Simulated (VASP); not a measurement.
# HfO2 (Fm-3m) in VASP: a series of runs

Runs on HfO2. Level: PBE. Tasks: relaxation of cell and atoms.

Program: VASP 6.6.1. These are calculated values, not measurements. Logs are shortened: lines on timing, memory, paths and dates and some standing lists are left out, and cuts for length are marked.

## (1) Starting point

It takes space group Fm-3m (No. 225, cubic). Conventional cell: a = 5.115 Å, b = 5.115 Å, c = 5.115 Å, α = 90.00°, β = 90.00°, γ = 90.00°. Hf (site symmetry m-3m) is surrounded by 8 O at 2.21 Å. Around O (site symmetry -43m) lie 4 Hf at 2.21 Å.

Measurements of this composition are mostly on another form, of space group No. 14.

## (2) Relaxation of cell and atoms, PBE

Contents of INCAR:

```
PREC = Accurate
ENCUT = 520
EDIFF = 1E-6
ISMEAR = 0
SIGMA = 0.1
LREAL = F
LASPH = T
NELM = 120
ALGO = Normal
ISIF = 3
LWAVE = F
LCHARG = F
GGA = PE
IBRION = 2
NSW = 90
EDIFFG = -0.01
```

Contents of KPOINTS:

```
regular mesh
0
Gamma
  9 9 9
```

Contents of POSCAR:

```
HfO2
1.0
    0.0000000000      2.5575000000      2.5575000000
    2.5575000000      0.0000000000      2.5575000000
    2.5575000000      2.5575000000      0.0000000000
Hf O
1 2
Direct
    0.0000000000      0.0000000000      0.0000000000
    0.2500000000      0.2500000000      0.2500000000
    0.7500000000      0.7500000000      0.7500000000
```

Potentials or basis: VASP PAW PBE potentials, release 64 (Hf_pv, O).

Command:

```console
> cat potpaw_PBE.64/Hf_pv/POTCAR potpaw_PBE.64/O/POTCAR > POTCAR
> mpirun -np 1 vasp_std > vasp.out
```

OUTCAR:

```text
PREC = Accurate
   ENCUT = 520
   EDIFF = 1E-6
   ISMEAR = 0
   LREAL = F
   LASPH = T
   NELM = 120
   ISIF = 3
   GGA = PE
   IBRION = 2
   NSW = 90
   EDIFFG = -0.01

 ion  position               nearest neighbor table
   1  0.000  0.000  0.000-   3 2.21   3 2.21   3 2.21   2 2.21   3 2.21   2 2.21   2 2.21   2 2.21

   2  0.250  0.250  0.250-   1 2.21   1 2.21   1 2.21   1 2.21
   3  0.750  0.750  0.750-   1 2.21   1 2.21   1 2.21   1 2.21

  LATTYP: Found a face centered cubic cell.
 ALAT       =     5.1150000000

  Lattice vectors:

 A1 = (   0.0000000000,   2.5575000000,   2.5575000000)
 A2 = (   2.5575000000,   0.0000000000,   2.5575000000)
 A3 = (   2.5575000000,   2.5575000000,   0.0000000000)

Analysis of symmetry for initial positions (statically):
=====================================================================
 Subroutine PRICEL returns:
 Original cell was already a primitive cell.

 Routine SETGRP: Setting up the symmetry group for a
 face centered cubic supercell.

 Subroutine GETGRP returns: Found 48 space group operations
 (whereof 48 operations were pure point group operations)
 out of a pool of 48 trial point group operations.

The static configuration has the point symmetry O_h .

Analysis of symmetry for dynamics (positions and initial velocities):
=====================================================================
 Subroutine PRICEL returns:
 Original cell was already a primitive cell.

 Routine SETGRP: Setting up the symmetry group for a
 face centered cubic supercell.

 Subroutine GETGRP returns: Found 48 space group operations
 (whereof 48 operations were pure point group operations)
 out of a pool of 48 trial point group operations.

The dynamic configuration has the point symmetry O_h .

 Subroutine INISYM returns: Found 48 space group operations
 (whereof 48 operations are pure point group operations),
 and found     1 'primitive' translations

----------------------------------------------------------------------------------------

                                     Primitive cell

  volume of cell :      33.4562

  direct lattice vectors                    reciprocal lattice vectors
     0.000000000  2.557500000  2.557500000    -0.195503421  0.195503421  0.195503421
     2.557500000  0.000000000  2.557500000     0.195503421 -0.195503421  0.195503421
     2.557500000  2.557500000  0.000000000     0.195503421  0.195503421 -0.195503421

  length of vectors
     3.616851186  3.616851186  3.616851186     0.338621859  0.338621859  0.338621859

  position of ions in fractional coordinates (direct lattice)
     0.000000000  0.000000000  0.000000000
     0.250000000  0.250000000  0.250000000
     0.750000000  0.750000000  0.750000000

  ion indices of the primitive-cell ions
   primitive index   ion index
                 1           1
                 2           2
                 3           3

----------------------------------------------------------------------------------------

 KPOINTS: regular mesh

Automatic generation of k-mesh.
 Grid dimensions read from file:
 generate k-points for:    9    9    9

 Generating k-lattice:

  Cartesian coordinates                     Fractional coordinates (reciprocal lattice)
    -0.021722602  0.021722602  0.021722602     0.111111111  0.000000000  0.000000000
     0.021722602 -0.021722602  0.021722602     0.000000000  0.111111111  0.000000000
     0.021722602  0.021722602 -0.021722602     0.000000000  0.000000000  0.111111111

  Length of vectors
     0.037624651  0.037624651  0.037624651

  Shift w.r.t. Gamma in fractional coordinates (k-lattice)
     0.000000000  0.000000000  0.000000000

 Subroutine IBZKPT returns following result:
 ===========================================

 Found     35 irreducible k-points:

 Following reciprocal coordinates:
            Coordinates               Weight
  0.000000  0.000000  0.000000      1.000000
  0.111111  0.000000  0.000000      8.000000
  0.222222  0.000000  0.000000      8.000000
  0.333333  0.000000  0.000000      8.000000
  0.444444  0.000000  0.000000      8.000000
  0.111111  0.111111  0.000000      6.000000
[... 16 lines left out ...]
 -0.333333  0.333333  0.000000     12.000000
  0.444444  0.444444  0.000000      6.000000
 [... further k-points ...]
   k-points           NKPTS =     35   k-points in BZ     NKDIM =     35   number of bands    NBANDS=     15
   number of dos      NEDOS =    301   number of ions     NIONS =      3
   total plane-waves  NPLWV =  21952
   dimension x,y,z NGX =    28 NGY =   28 NGZ =   28
   dimension x,y,z NGXF=    56 NGYF=   56 NGZF=   56
   ions per type =               1   2
   NGX,Y,Z   is equivalent  to a cutoff of  12.87, 12.87, 12.87 a.u.
   NGXF,Y,Z  is equivalent  to a cutoff of  25.74, 25.74, 25.74 a.u.
 SYSTEM =  unknown system
   PREC   = accura    normal or accurate (medium, high low for compatibility)
   ISTART =      0    job   : 0-new  1-cont  2-samecut
   ICHARG =      2    charge: 1-file 2-atom 10-const
   ISPIN  =      1    spin polarized calculation?
   LNONCOLLINEAR =      F non collinear calculations
   LSORBIT =      F    spin-orbit coupling
   LASPH  =      T    aspherical Exc in radial PAW
   ENCUT  =  520.0 eV  38.22 Ry    6.18 a.u.   6.72  6.72  6.72*2*pi/ulx,y,z
   NELM   =    120;   NELMIN=  2; NELMDL= -5     # of ELM steps
   EDIFF  = 0.1E-05   stopping-criterion for ELM
   LREAL  =      F    real-space projection
   EDIFFG = -.1E-01   stopping-criterion for IOM
   NSW    =     90    number of steps for IOM
   IBRION =      2    ionic relax: 0-MD 1-quasi-New 2-CG
   NFREE  =      1    steps in history (QN), initial steepest desc. (CG)
   ISIF   =      3    stress and relaxation
   ISYM   =      2    0-nonsym 1-usesym 2-fastsym
   POTIM  = 0.5000    time-step for ionic-motion
   TEBEG  =    0.0;   TEEND  =   0.0 temperature during run
   PSTRESS=    0.0 pullay stress
   NELECT =      22.0000    total number of electrons
   NUPDOWN=      -1.0000    fix difference up-down
   EMIN   =  10.00;   EMAX   =-10.00  energy-range for DOS
   EFERMI =   0.00;   METHOD = LEGACY
   ISMEAR =     0;   SIGMA  =   0.10  broadening in eV -4-tet -1-fermi 0-gaus
   EFERMI_NEDOS =   21; number of points for ismear=-14 and -15
   IALGO  =     38    algorithm
   IMIX   =      4    mixing-type and parameters
     AMIX     =   0.40;   BMIX     =  1.00
     AMIX_MAG =   1.60;   BMIX_MAG =  1.00
  volume/ion in A,a.u.               =      11.15        75.26
  Fermi-wavevector in a.u.,A,eV,Ry     =   1.423607  2.690227 27.574337  2.026657
  Thomas-Fermi vector in A             =   2.544186
   LORBIT       =      0    0 simple, 1 ext, 2 COOP (PROOUT), +10 PAW based schemes
   GGA     = PE    functional components
   LHFCALC =     F    Hartree Fock is set to
   AEXX    =    0.0000 exact exchange contribution
   IVDW    =     0    specifies the selected vdW correction
   LEPSILON=     F    determine dielectric tensor
   LRPA    =     F    only Hartree local field effects (RPA)
 conjugate gradient relaxation of ions
 non-spin polarized calculation
 Gauss-broadening in eV      SIGMA  =   0.10
  energy-cutoff  :      520.00
  volume of cell :       33.46
 maximum number of plane-waves:       914
   NGX = 13   NGY = 13   NGZ = 13

--------------------------------------- Ionic step        1  -------------------------------------------

 number of electron      21.9999993 magnetization

 Free energy of the ion-electron system (eV)
  ---------------------------------------------------
  ext. energy  EPLUGINS =         0.00000000
  ---------------------------------------------------
  free energy    TOTEN  =       -30.23356052 eV

  energy without entropy =      -30.23356052  energy(sigma->0) =      -30.23356052

------------------------ aborting loop because EDIFF is reached ----------------------------------------

  FORCE on cell =-STRESS in cart. coord.  units (eV):
  Direction    XX          YY          ZZ          XY          YZ          ZX
  --------------------------------------------------------------------------------------
  -------------------------------------------------------------------------------------
  Total       -1.2517087     -1.2517087     -1.2517087     -0.0000000      0.0000000     -0.0000000
  in kB      -59.9427877    -59.9427877    -59.9427877     -0.0000000      0.0000000     -0.0000000
  external PRESSURE =     -59.9427877 kB  Pullay stress =       0.0000000 kB
[... 59 lines left out ...]
  energy  without entropy=      -30.2155137048  energy(sigma->0) =      -30.21551370

--------------------------------------- Ionic step        3  -------------------------------------------

 number of electron      21.9999991 magnetization

 Free energy of the ion-electron system (eV)
  ---------------------------------------------------
  ext. energy  EPLUGINS =         0.00000000
  ---------------------------------------------------
  free energy    TOTEN  =       -30.24943386 eV

  energy without entropy =      -30.24943386  energy(sigma->0) =      -30.24943386

 E-fermi :   4.6628     XC(G=0): -11.8299

 val. band max:        4.2139413930   @ k =  -0.4444   0.4444   0.0000
 cond. band min:       8.1211571067   @ k =   0.4444   0.4444   0.0000
 fundamental gap:      3.9072157137
 Fermi energy:         4.6628083277

 k-point     1 :       0.0000    0.0000    0.0000
  band No.  band energies     occupation
      1     -25.4306      2.00000
      2     -25.4306      2.00000
      3     -25.4306      2.00000
      4     -14.4569      2.00000
      5     -11.4317      2.00000
      6      -1.0671      2.00000
      7      -1.0671      2.00000
      8      -1.0671      2.00000
      9       3.6593      2.00000
     10       3.6593      2.00000
     11       3.6593      2.00000
     12       8.1417      0.00000
     13       8.1417      0.00000
     14      10.0891      0.00000
     15      14.6664      0.00000
[... 397 lines left out ...]
 k-point    24 :       0.4444    0.4444    0.0000
  band No.  band energies     occupation
      1     -25.8716      2.00000
      2     -25.5490      2.00000
      3     -25.5490      2.00000
      4     -12.6811      2.00000
      5     -12.3815      2.00000
      6      -2.0547      2.00000
      7       0.6894      2.00000
      8       0.6894      2.00000
      9       2.8456      2.00000
     10       2.8456      2.00000
     11       4.0213      2.00000
     12       8.1212      0.00000
     13       9.6977      0.00000
     14      11.0981      0.00000
     15      12.4300      0.00000

 [... further k-points ...]

------------------------ aborting loop because EDIFF is reached ----------------------------------------

  FORCE on cell =-STRESS in cart. coord.  units (eV):
  Direction    XX          YY          ZZ          XY          YZ          ZX
  --------------------------------------------------------------------------------------
  -------------------------------------------------------------------------------------
  Total       -0.0059709     -0.0059709     -0.0059709      0.0000000      0.0000000     -0.0000000
  in kB       -0.2931454     -0.2931454     -0.2931454      0.0000000      0.0000000     -0.0000000
  external PRESSURE =      -0.2931454 kB  Pullay stress =       0.0000000 kB
[... 18 lines left out ...]
  FREE ENERGIE OF THE ION-ELECTRON SYSTEM (eV)
  ---------------------------------------------------
  free  energy   TOTEN  =       -30.2494338553 eV

  energy  without entropy=      -30.2494338553  energy(sigma->0) =      -30.24943386

 reached required accuracy - stopping structural energy minimisation
```

Run time: 25 s. Hardware: 1 thread of Intel Xeon Platinum 8488C (Sapphire Rapids), shared host; peak memory 0.17 GiB.

Results:

| Item | Value |
| --- | --- |
| Free energy | -30.2494 eV |
| Relaxed volume | 10.88 Å³/atom |
| Relaxed cell | a = 3.587 Å, b = 3.587 Å, c = 3.587 Å, α = 60.00°, β = 60.00°, γ = 60.00° |
| Space group after relaxing (to 0.05 Å) | Fm-3m (No. 225) |
| Energy gained by relaxing | 5.3 meV/atom |
| Ionic steps | 3 |
| Pressure after relaxing | 0.0 GPa |
| Band gap on the k mesh | 3.91 eV, indirect (least direct gap 4.02 eV) |

Step by step:
| step | energy change (eV) | largest force (eV/Å) | pressure (GPa) | volume (Å³) |
| --- | --- | --- | --- | --- |
| 1 | 0.0000 | 0.0000 | -5.99 | 33.46 |
| 2 | 0.0180 | 0.0000 | 9.76 | 31.48 |
| 3 | -0.0159 | 0.0000 | -0.03 | 32.63 |

Final structure:
```xyz
3
Lattice="0.0000 2.5364 2.5364 2.5364 0.0000 2.5364 2.5364 2.5364 0.0000" Properties=species:S:1:pos:R:3 pbc="T T T"
Hf    0.0000    0.0000    0.0000
O     1.2682    1.2682    1.2682
O     3.8046    3.8046    3.8046
```

Levels at points of the mesh, in eV from the valence-band top:
| k point | band 9 | band 10 | band 11 | band 12 | band 13 | band 14 |
| --- | --- | --- | --- | --- | --- | --- |
| (0.00, 0.00, 0.00) | -0.55 | -0.55 | -0.55 | 3.93 | 3.93 | 5.88 |

Caveat: spin-orbit coupling is left out, which moves the levels of the heavy elements; an odd mesh through Γ misses points on the zone boundary, where band edges often lie.

## (3) Relaxation of cell and atoms, PBE

This run uses another cell than the first one, of 10.88 Å³/atom, 0.975 times its volume.

Contents of INCAR:

```
PREC = Accurate
ENCUT = 520
EDIFF = 1E-7
ISMEAR = 0
SIGMA = 0.1
LREAL = F
LASPH = T
NELM = 120
ALGO = Normal
ISIF = 3
LWAVE = F
LCHARG = F
GGA = PE
IBRION = 2
NSW = 60
EDIFFG = -0.005
POTIM = 0.3
```

KPOINTS is that of step 2.

Contents of POSCAR:

```
HfO2                                    
1.0
   -0.0000000000      2.5363699851      2.5363699851
    2.5363699851      0.0000000000      2.5363699851
    2.5363699851      2.5363699851     -0.0000000000
  Hf              O             
     1     2
Direct
     0.0000000000000000    0.0000000000000000    0.0000000000000000
     0.2500000000000000    0.2500000000000000    0.2500000000000000
     0.7500000000000000    0.7500000000000000    0.7500000000000000
```

Potentials or basis: VASP PAW PBE potentials, release 64 (Hf_pv, O).

Command:

```console
> cat potpaw_PBE.64/Hf_pv/POTCAR potpaw_PBE.64/O/POTCAR > POTCAR
> mpirun -np 1 vasp_std > vasp.out
```

Run time: 13 s. Hardware: 1 thread of Intel Xeon Platinum 8488C (Sapphire Rapids), shared host; peak memory 0.16 GiB.

It converged, with:

```
Free energy             : -30.2482 eV
Pressure after relaxing : 0.0 GPa
Band gap on the k mesh  : 3.91 eV, indirect (least direct gap 4.02 eV)
```

Final structure:
```
Hf O
1.0
     0.00000    2.53637    2.53637
     2.53637    0.00000    2.53637
     2.53637    2.53637    0.00000
Hf O
1 2
Cartesian
  0.0000 0.0000 0.0000
  1.2682 1.2682 1.2682
  3.8046 3.8046 3.8046
```

Levels at points of the mesh, in eV from the valence-band top:
| k point | band 7 | band 8 | band 9 | band 10 | band 11 | band 12 | band 13 | band 14 | band 15 |
| --- | --- | --- | --- | --- | --- | --- | --- | --- | --- |
| (0.00, 0.00, 0.00) | -5.28 | -5.28 | -0.55 | -0.55 | -0.55 | 3.93 | 3.93 | 5.88 | 10.45 |

Caveat: the relaxation stopped at its first step, so nothing moved; spin-orbit coupling is left out, which moves the levels of the heavy elements; an odd mesh through Γ misses points on the zone boundary, where band edges often lie.
